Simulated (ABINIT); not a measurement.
Crystal: WC.

```
W C
1.0
     0.00000    2.19268    2.19268
     2.19268    0.00000    2.19268
     2.19268    2.19268    0.00000
W C
1 1
Cartesian
  0.0000 0.0000 0.0000
  2.1927 2.1927 2.1927
```

Measurements of this composition are mostly on another form, of space group No. 187.

| Property | Result |
| --- | --- |
| Program | ABINIT 10.8.3 (patched build) |
| Task | single point |
| Functional | PBEsol |
| Potentials or basis | PseudoDojo NC SR PBEsol v0.4.1 standard |
| Cutoff | 1116 eV |
| k mesh | 10 × 10 × 10 |
| Occupations | fermi-dirac, width 0.05 eV |
| Spin | no spin polarisation |

On this cell: pressure -9.9 GPa; largest force zero by symmetry; band gap on the k mesh none (metal or under the smearing width).

The same run follows on a disturbed copy (atoms moved at random, drawn with an rms of 0.05 Å):

```
W C
1.0
     0.00000    2.19268    2.19268
     2.19268    0.00000    2.19268
     2.19268    2.19268    0.00000
W C
1 1
Direct
  0.98258 0.99518 0.00280
  0.51745 0.50594 0.48678
```

Task: What does the disturbed cell give?

Result: The energy (extrapolated to zero smearing) moves by +19.5 meV/atom; pressure -7.9 GPa; largest force 0.713 eV/Å; band gap on the k mesh none (metal or under the smearing width).

Forces on the atoms (eV/Å):
```
W   -0.077  0.280  0.652
C    0.077 -0.280 -0.652
```

Stress tensor (GPa, compression positive):
```
-9.94 -0.01  0.00
-0.01 -9.12 -0.01
 0.00 -0.01 -4.74
```

Of two timed runs behind this (PBEsol single point; inputs of 2 atoms), the shorter needed 65 s of wall time and the longer 11 min, on one thread of Arm Neoverse N1. Launch command: `abinit run.abi > log 2>&1`. The hosts were shared, so the times are rough.
